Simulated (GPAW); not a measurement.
Here is a GPAW 26.7.0 calculation.

run.py

```python
from ase import Atoms
from ase.eos import EquationOfState
from ase.io import Trajectory
from ase.units import GPa
from gpaw import GPAW, PW

atoms = Atoms(['O', 'Li', 'Li'],
              cell=[[0.0, 2.3268543819, 2.3268543819],
                    [2.3268543819, 0.0, 2.3268543819],
                    [2.3268543819, 2.3268543819, 0.0]],
              scaled_positions=[[0.0, 0.0, 0.0],
                                [0.25, 0.25, 0.25],
                                [0.75, 0.75, 0.75]],
              pbc=True)

traj = Trajectory('eos.traj', 'w')
volumes, energies = [], []
for x in [0.94, 0.96, 0.98, 1.0, 1.02, 1.04, 1.06]:
    a = atoms.copy()
    a.set_cell(atoms.cell * x**(1 / 3), scale_atoms=True)
    calc = GPAW(mode=PW(800),
                xc='MGGA_X_R2SCAN+MGGA_C_R2SCAN',
                kpts={'size': (10, 10, 10), 'gamma': True},
                occupations={'name': 'fermi-dirac', 'width': 0.05},
                nbands=12,
                convergence={'density': 1e-05, 'energy': 1e-05},
                maxiter=150,
                txt=f'eos-{x:.2f}.txt')
    a.calc = calc
    energies.append(a.get_potential_energy(force_consistent=True))
    volumes.append(a.get_volume())
    p = -a.get_stress()[:3].mean() / GPa
    calc.write(f'eos-{x:.2f}.gpw')
    traj.write(a)
    print(f'{x:.2f} {volumes[-1]:10.4f} A^3 {energies[-1]:14.6f} eV {p:9.3f} GPa', flush=True)

v0, e0, B = EquationOfState(volumes, energies, eos='birchmurnaghan').fit()
print(f'V0 = {v0:.4f} A^3, E0 = {e0:.6f} eV, B0 = {B / GPa:.2f} GPa')
```

Potentials or basis: GPAW PAW data sets (gpaw-data 1.2.1), pw.

The run is started by

```console
$ OMP_NUM_THREADS=1 python run.py
```

Question: Predict the bulk modulus.

Answer: 93 GPa (rough).

Question: Estimate the equilibrium volume.

Answer: 8.24 Å³/atom (rough: see the caveat).

Energy against volume, from the lowest point:
```csv
volume (Å³/atom),energy (meV/atom)
7.895,4.52
8.063,1.14
8.231,0.00
8.399,0.85
8.567,3.49
8.735,7.72
8.903,13.34
```

Caveat: the data sets keep Ga 3d, Li 1s and Be 1s frozen, and some such compounds lay over 1.5 % in volume off other programs; the PAW data sets were made with another functional, which shifts forces and pressure a little.

Cost: a run of the r2SCAN equation of state behind this (3 atoms in its input) needed 7.4 min of wall time on one thread of Arm Neoverse V1. The host was shared, so the time is rough.
